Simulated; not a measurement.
Here is a calculation.

input.yaml

```yaml
crystal:
  lattice:
    - [-2.23165, 2.23165, 5.03125]
    - [2.23165, -2.23165, 5.03125]
    - [2.23165, 2.23165, -5.03125]
  atoms:
    - { symbol: Pt, position: [0.64751, 0.64751, 0.0] }
    - { symbol: Eu, position: [0.0, 0.0, 0.0], spin: 7.0 }
    - { symbol: Ge, position: [0.25688, 0.75688, 0.5] }
    - { symbol: Ge, position: [0.75688, 0.25688, 0.5] }
    - { symbol: Ge, position: [0.4045, 0.4045, 0.0] }
hamiltonian:
  xc: blyp
  pseudopotentials: { kind: paw }
  dispersion: d3bj
magnetization:
  spin_polarized: true
kpoints:
  mp_grid: { grid: [8, 8, 8] }
scf:
  occupations: { method: fermi_dirac, width: 0.05 }
output:
  forces: true
  stress: true
relax:
  f_tol: 0.01
  max_steps: 40
  cell: { stress_tol: 0.05 }
```

Potentials or basis: built-in PAW.

Command:

```bash
$ dft run input.yaml --threads 2 --pin off --max-ram 5632MiB --backend cpu --events-out ev --progress --plain --runs-dir out
```

Estimate the net moment.

6.78 μB per cell.

What does it give for the space group after relaxing (to 0.05 Å)?

I4mm (No. 107).

The path:
| step | energy change (eV) | largest force (eV/Å) | volume (Å³) |
| --- | --- | --- | --- |
| 1 | 0.0000 | 0.2908 | 100.23 |
| 2 | -0.0078 | 0.0880 | 100.44 |
| 3 | -0.0088 | 0.0191 | 100.34 |
| 4 | -0.0089 | 0.0034 | 100.33 |
| 5 | -0.0089 | 0.0034 | 100.33 |

Caveat: the plane-wave basis is chosen anew once the cell has moved, so the energies of steps on either side of that aren't comparable; without U or exact exchange the f levels are misplaced, which can close gaps and shift moments and volumes; the PAW data sets come from PBE, with cores solved anew for the run's functional, which leaves a small shift of forces and pressure. Spin-orbit coupling is left out, which matters for the levels of Eu, Pt.

Time and hardware: the BLYP+D3(BJ) cell relaxation behind this (5 atoms in its input) needed 51 s (wall time) on 2 threads of AMD EPYC 9R45 (Zen 5), with a peak memory of 0.78 GiB. The host was shared with other jobs. The program was a development build.
